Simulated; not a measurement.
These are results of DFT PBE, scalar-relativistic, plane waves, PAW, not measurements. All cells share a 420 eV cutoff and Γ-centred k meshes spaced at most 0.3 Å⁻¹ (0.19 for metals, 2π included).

These are static lattice energies at zero pressure. Only the structures computed here compete, so a lower one can exist. The k mesh leaves about 4 meV/atom of noise in metals. No run is spin-polarised.

5 distinct structures were compared, and only named types are asked about.

(1) Which is lower for NiH, the rock salt or the caesium chloride structure, and by how much?

Results:

(1) The rock salt structure, by 429 meV/atom. It takes 6.4 Å³/atom against 6.9.

Timing: 9 of the runs behind this took 2.5 s to 2.4 min of wall time each (median 14 s), on 1 to 2 threads of various Arm Neoverse processors (where recorded). Some hosts were shared with other jobs. The program was a development build.
